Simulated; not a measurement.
Write a Python script for the program through its Python package that makes a calculation of the elastic constants of Rb3Sb, space group Fm-3m. Settings (first run): PBEsol, PAW, cutoff 476 eV, 5×5×5 k-points, fixed occupations.

```
CELL_PARAMETERS angstrom
0.00000 4.43159 4.43159
4.43159 0.00000 4.43159
4.43159 4.43159 0.00000
ATOMIC_POSITIONS crystal
Rb 0.00000 0.00000 0.00000
Rb 0.75000 0.75000 0.75000
Rb 0.25000 0.25000 0.25000
Sb 0.50000 0.50000 0.50000
```

`elastic.py`:
```python
'''Elastic constants of Rb3Sb.'''

from dataclasses import replace

import dft
import numpy as np


def main() -> None:
    lattice = dft.Lattice.of(
        [0.0, 4.431586, 4.431586],
        [4.431586, 0.0, 4.431586],
        [4.431586, 4.431586, 0.0],
    )
    sites = [
        ('Rb', [0.0, 0.0, 0.0]),
        ('Rb', [0.75, 0.75, 0.75]),
        ('Rb', [0.25, 0.25, 0.25]),
        ('Sb', [0.5, 0.5, 0.5]),
    ]
    crystal = dft.Crystal(lattice=lattice)
    for symbol, position in sites:
        crystal = crystal.atom(symbol, position)

    job = crystal.calculation().functional('pbesol').basis(35 * dft.Ry).occupations('fixed').kpoints(5, 5, 5)
    # relax, then strain
    rest = job.relax(cell=True).run().lattice
    relaxed = dft.Crystal(lattice=dft.Lattice.of(rest.cell_ang))
    for site in rest.sites:
        relaxed = relaxed.atom(site.symbol, site.position_frac)
    job = replace(job, crystal=relaxed)
    print('relaxed volume {:.3f} A^3'.format(abs(np.linalg.det(rest.cell_ang))))
    done = job.elastic('relaxed_ion', amplitude=0.005).run()
    elastic = done.elastic

    print('C_ij (GPa), Voigt order xx yy zz yz xz xy')
    for row in elastic.c_gpa:
        print(' '.join(f'{value:8.1f}' for value in row))
    print('smallest eigenvalue of C:', round(elastic.stability.min_eigenvalue_gpa, 1), 'GPa; stable:', elastic.stability.stable)
    # averaged moduli need a positive definite tensor
    if elastic.stability.min_eigenvalue_gpa > 0:
        for name, value in elastic.moduli.to_plain().items():
            print(f'{name:14s} {value:9.3f}')


if __name__ == '__main__':
    main()
```

```console
$ python elastic.py
relaxed volume 166.937 A^3
C_ij (GPa), Voigt order xx yy zz yz xz xy
    15.1     11.4     11.4     -0.0     -0.0     -0.0
    11.4     15.1     11.4     -0.0      0.0     -0.0
    11.4     11.4     15.1      0.0      0.0     -0.0
     0.0     -0.0      0.0     12.6      0.0      0.0
     0.0     -0.0      0.0      0.0     12.6      0.0
    -0.0     -0.0      0.0      0.0     -0.0     12.6
smallest eigenvalue of C: 3.7 GPa; stable: True
k_voigt_gpa       12.603
k_reuss_gpa       12.603
k_hill_gpa        12.603
g_voigt_gpa        8.308
g_reuss_gpa        3.803
g_hill_gpa         6.055
youngs_gpa        15.658
poisson            0.293
```

A positive definite tensor excludes instabilities under uniform strain alone; phonons elsewhere in the zone can still be imaginary. This cell is a computed structure, which may not be the phase found in nature. The constants belong to the cell that was strained; where it wasn't relaxed first it may be under stress. Run time: 100 s on 1 thread of Arm Neoverse V2 (shared host), peak memory 0.57 GiB.

(A comment or docstring line of the script was reworded after the run, the code is as it ran; lines on the test bed's own set-up are left out of the output.)
